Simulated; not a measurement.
HfO2 with Al replacing Hf — gradients around a point defect

Defect: Al replacing Hf, cell charge -1, 24 atoms; a supercell of HfO2 (space group P4_2/nmc) built from a computed structure from the Materials Project (it need not be an observed phase), with all atoms left at the host's positions.

Space group I-4m2 (No. 119); a = 7.1160, c = 10.3437 Å.

```csv
site,Wyckoff,site symmetry,x,y,z
Al,2d,-4m2,0.5000,0.0000,0.2500
Hf2,2c,-4m2,0.5000,0.0000,0.7500
Hf3,4e,2mm.,0.5000,0.5000,0.2500
Hf5,8g,..2,0.2500,0.7500,0.0000
O9,8i,.m.,0.2500,0.0000,0.3486
O10,8i,.m.,0.7500,0.5000,0.3486
O13,8i,.m.,0.5000,0.7500,0.4014
O14,8i,.m.,0.0000,0.2500,0.4014
```

One atom of each set is listed; the run and its k-mesh use a cell of 24 atoms with edges of 7.22, 7.22, 7.22 Å.

All values are calculated (DFT, PBE, plane waves and PAW, scalar-relativistic, 420 eV cutoff, Γ-centred 4×4×4 k-points, Fermi–Dirac smearing 0.01 eV, cell charge -1), not measured.

Conventions: |V_zz| ≥ |V_yy| ≥ |V_xx|, η = (V_xx − V_yy)/V_zz, C_Q = eQV_zz/h.

Moments used: Q(27Al) = 146.6 mb; Q(17O) = -25.58 mb; Q(177Hf) = 3365 mb.

The last gradient column comes from a run on the pure host: its own cell of 6 atoms at the same lattice, PBE, 9×9×7 k-points, atoms as given. Small differences can come from the two k-meshes. Its pressure is 10 GPa.

(1) List the sites by distance from the defect with their parameters.

## Answers

(1) The run is not spin-polarised.

| site | atoms alike | distance (Å) | V_zz (10²¹ V/m²) | η | C_Q (MHz) | V_zz (η) in the pure host |
| --- | --- | --- | --- | --- | --- | --- |
| Al | 1 | 0.00 | 1.03 | 0.00 | 3.67 | Hf 14.79 (0.00) |
| O9 | 4 | 2.05 | 2.45 | 0.45 | -1.51 | 0.89 (0.00) |
| O13 | 4 | 2.37 | 0.94 | 0.30 | -0.584 | 0.89 (0.00) |
| Hf3 | 2 | 3.56 | 16.55 | 0.49 | 1347 | 14.79 (0.00) |
| Hf5 | 4 | 3.61 | 15.15 | 0.05 | 1233 | 14.79 (0.00) |
| O14 | 4 | 4.02 | 1.12 | 0.11 | -0.693 | 0.89 (0.00) |
| O10 | 4 | 4.11 | 0.73 | 0.17 | -0.450 | 0.89 (0.00) |
| Hf2 | 1 | 5.03 | 14.99 | 0.00 | 1220 | 14.79 (0.00) |

Against the pure host, among the host's own atoms, the gradient tensor moves most on Hf3 at 3.56 Å, by 4.98 along its most changed direction (V_zz from 14.79 to 16.55); on Hf2, the farthest listed (5.03 Å), it moves by 0.21. On O9 the largest value lies along another axis than in the host, so the two V_zz can't be compared directly.

The impurity has 8 O at 2.05–2.37 Å.

The defect repeats with the cell of 24 atoms, so it feels its images. Hf3, Hf5, O14, O10 and Hf2 lie about as near to a second image as to the first, so V_zz and η there (zeros too) aren't those beside a lone defect. A uniform background compensates the cell's charge. Without spin–orbit coupling the gradients at and beside Hf can be off by some per cent, at some sites by more. The neighbours have not yet relaxed around the defect (largest force 1.5 eV/Å), and relaxing can change the values around it severalfold.

Hardware: 1 thread of Arm Neoverse V1 (aarch64; 8 cores open to the job, memory cap 3.0 GiB, no GPU), a shared host with a load of 0.9 a core. Wall time 1.9 min, CPU time 1.9 min, peak memory 0.81 GiB.
